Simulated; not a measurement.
Random displacements in GaSb

These are results of an electronic-structure code, DFT LDA, scalar-relativistic, plane waves, PAW, not measurements. Cutoff 350 eV, Γ-centred 4×4×4 k-points, Gaussian smearing of 0.15 eV. The mesh is coarse. The cutoff lies under the one recommended for these potentials. No spin polarisation. Energies are free energies at this smearing, counted from the undisturbed cell; pressure is positive in compression.

Zero of the scan (as given, not relaxed at this level):

```
Ga Sb
1.0
     6.11800    0.00000    0.00000
     0.00000   -6.11800    0.00000
     0.00000    0.00000   -6.11800
Ga Sb
4 4
Cartesian
  0.0000 -3.0590 -3.0590
  3.0590 0.0000 -3.0590
  3.0590 -3.0590 0.0000
  0.0000 0.0000 0.0000
  4.5885 -4.5885 -4.5885
  1.5295 -1.5295 -4.5885
  1.5295 -4.5885 -1.5295
  4.5885 -1.5295 -1.5295
```

The atoms are displaced (Å, in the unstrained cell):

```
atom ux uy uz
 Ga1  -0.128   0.071   0.029
 Ga2  -0.083  -0.023   0.016
 Ga3   0.113   0.063  -0.253
 Ga4  -0.008   0.077  -0.021
 Sb5   0.015  -0.023   0.042
 Sb6  -0.065  -0.062  -0.019
 Sb7   0.034  -0.025   0.232
 Sb8   0.122  -0.079  -0.026
```

Strain (Voigt, engineering shear): (0.0382, 0.0627, 0.0062, 0.0362, 0.0156, 0.0090).

What are the energy change, the stress and the forces?

ΔE = 181.8 meV/atom; stress (xx, yy, zz, yz, xz, xy; compression positive) (-4.22, -5.18, -3.68, -0.86, -2.04, 0.73) GPa.
| atom | Fx (eV/Å) | Fy | Fz |
| --- | --- | --- | --- |
| Ga1 | 1.17 | -1.32 | -0.68 |
| Ga2 | -0.02 | -0.08 | 0.01 |
| Ga3 | -0.70 | -0.67 | 1.72 |
| Ga4 | -0.32 | -0.77 | 0.90 |
| Sb5 | -0.39 | 0.25 | -0.17 |
| Sb6 | 0.49 | 0.24 | -0.18 |
| Sb7 | 0.24 | 0.47 | -1.65 |
| Sb8 | -0.46 | 1.88 | 0.05 |

Cost: 1 run of about 1.1 core-minutes, on Intel Xeon Processor @ 2.50GHz (Skylake/Cascade Lake) (shared hosts).